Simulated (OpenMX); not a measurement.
## YN under changes of volume

One of the cells (18.939 Å³/atom); the others are scaled copies at fixed shape and fractional positions:

```xyz
2
Lattice="0.0000 2.6655 2.6655 2.6655 0.0000 2.6655 2.6655 2.6655 0.0000" Properties=species:S:1:pos:R:3 pbc="T T T"
Y     0.0000    0.0000    0.0000
N     1.3328    1.3328    1.3328
```

The cell comes from a database or a generator and needn't be the stable form of this composition.

- Program: OpenMX 3.8.5
- Functional: PBE
- Potentials or basis: OpenMX 2013 PBE set, Y8.0-s3p2d2, N6.0-s2p2d1, fixed grid of 36 × 36 × 36 points
- k mesh: 9 × 9 × 9
- Occupations: fermi-dirac, width 0.05 eV
- Spin: no spin polarisation

```csv
volume (Å³/atom),energy over the lowest point (meV/atom),gap on the mesh (eV)
17.453,21.29,2.23
17.825,7.62,2.22
18.196,0.00,2.21
18.939,0.89,2.19
19.310,?,?
19.681,19.93,2.17
```

**Question.** What does the run at 19.310 Å³/atom give?

**Answer.** Energy over the lowest point 8.35 meV/atom; gap on the mesh 2.18 eV.

Worked out: A Birch-Murnaghan fit of order 3 (a polynomial in V^(-2/3)) to the other rows has its minimum at 18.53 Å³/atom with B0 = V·E''(V) = 109 GPa and B' = 3.9. It gives 8.35 meV/atom at 19.310 Å³/atom, against the run's 8.35. A straight line through the other rows of the gap, of slope -0.5 eV per unit of ln V, gives 2.18 eV, against the run's 2.18.

Energies are extrapolated to zero smearing.

Caveats: an odd mesh through Γ misses points on the zone boundary, where band edges often lie; the basis of atomic orbitals isn't converged, which shifts pressures, moduli and gaps. Spin-orbit coupling on Y is left out.

Cost: 6 timed runs behind this (PBE single point; inputs of 2 atoms) needed 55 to 68 s of wall time each (median 62 s), on one thread of Arm Neoverse V2. Launch command: `openmx YN.dat -nt 1 > YN.std`. The hosts were shared, so the times are rough.
